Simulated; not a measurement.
The system is ScS.

```
Sc S
1.0
     0.00000    2.58300    2.58300
     2.58300    0.00000    2.58300
     2.58300    2.58300    0.00000
Sc S
1 1
Direct
  0.50000 0.50000 0.50000
  0.00000 0.00000 0.00000
```

- Program: an electronic-structure code
- Task: relaxation of cell and atoms
- Functional: BLYP
- Potentials or basis: built-in PAW
- Cutoff: 420 eV (not typed: the program's choice for these potentials)
- k mesh: 9 × 9 × 9
- Occupations: fermi-dirac, width 0.05 eV
- Spin: no spin polarisation

At the start: volume 17.23 Å³/atom.

Task: Where does the relaxation end?

Result: It ends after 4 steps and the volume is 18.66 Å³/atom (+8.3 %); space group Fm-3m (No. 225, to 0.05 Å).

Step by step:
| step | energy change (eV) | largest force (eV/Å) | volume (Å³) |
| --- | --- | --- | --- |
| 1 | 0.0000 | 0.0000 | 34.47 |
| 2 | -0.0678 | 0.0000 | 37.44 |
| 3 | -0.0680 | 0.0000 | 37.32 |
| 4 | -0.0683 | 0.0000 | 37.32 |

Final structure:
```
CELL_PARAMETERS angstrom
0.00000 2.65228 2.65228
2.65228 0.00000 2.65228
2.65228 2.65228 0.00000
ATOMIC_POSITIONS crystal
Sc 0.50000 0.50000 0.50000
S 0.00000 0.00000 0.00000
```

Caveat: the plane-wave basis is chosen anew once the cell has moved, so the energies of steps on either side of that aren't comparable; the PAW data sets come from PBE, with cores solved anew for the run's functional, which leaves a small shift of forces and pressure.

Timing: the BLYP cell relaxation behind this (2 atoms in its input) took 2.3 s (wall time) on 2 threads of Arm Neoverse V2, with a peak memory of 0.32 GiB. Launch command: `dft run input.yaml --threads 2 --pin off --max-ram 5632MiB --backend cpu --events-out ev --progress --plain --runs-dir out`. The host was shared, so the time is rough. The program was a development build.
